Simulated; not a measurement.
Sb, one cell by several methods

```
Sb
1.0
     3.35453    0.00000    0.00000
    -1.67727    2.90511    0.00000
     0.00000    0.00000    5.47016
Sb
2
Direct
  0.33333 0.66667 0.25000
  0.66667 0.33333 0.75000
```

Atom numbers follow the list: Sb1, Sb2.

Structure from Materials Project entry mp-80 (possibly hypothetical), not relaxed further.

No spin–orbit coupling, which matters for the heavy atoms here.

Levels of theory: DFT, r2SCAN, PAW with the program's default frozen-core files, scalar-relativistic; DFT, r2SCAN, all-electron PAW with datasets made for the crystal, scalar-relativistic; DFT, r2SCAN, all-electron LAPW, scalar-relativistic.

For PAW: a Γ-centred 13×13×7 k mesh, Fermi–Dirac smearing of 0.05 eV, cutoff 500 eV, no spin polarisation; the PAW files were made with PBE, and the program remakes their frozen cores for this functional. The crystal-made all-electron datasets (AE datasets) take a cutoff of 240 eV at this cell. LAPW targets a basis error of 0.25 meV/atom. The runs share mesh, smearing and spin set-up. Plane-wave (PAW) pressures include the program's estimate of the Pulay term.

Stress and pressure are positive in compression.

Spin–orbit coupling is left out, which moves gradients at and beside heavy atoms by some per cent and at worst by a factor of two.

In a metal, gradients converge slowly with the k mesh: the values move by tens of per cent from one mesh to another, at times in sign, so only the comparison on one mesh counts.

Levels count from the Fermi level.

| quantity | PAW | AE datasets | LAPW |
| --- | --- | --- | --- |
| pressure (GPa) | 0.90 | 0.92 | 0.91 |
| stress xx (GPa) | 1.46 | 1.48 | 1.47 |
| stress zz (GPa) | -0.22 | -0.21 | -0.21 |
| highest filled level at L (eV) | -5.738 | -5.739 | -5.739 |
| lowest empty level at L (eV) | 1.643 | 1.641 | 1.642 |
| highest filled level at A (eV) | -0.837 | -0.837 | -0.837 |
| lowest empty level at A (eV) | 4.631 | 4.628 | 4.628 |
| field gradient Vzz at Sb1 (10²¹ V/m²) | 2.92 | 3.00 | – |

PAW's pressure differs from the LAPW value by about 0.01 GPa or less.

Time and hardware: 3 timed runs behind this (inputs of 2 atoms) needed 17 to 25 s of wall time each, on one thread of Intel Xeon Platinum 8488C (Sapphire Rapids). Launch command: `dft run input.yaml --threads 1 --pin off --max-ram 2048MiB --backend cpu --events-out ev --progress --plain --runs-dir out`. The hosts were shared, so the times are rough. The program was a development build.
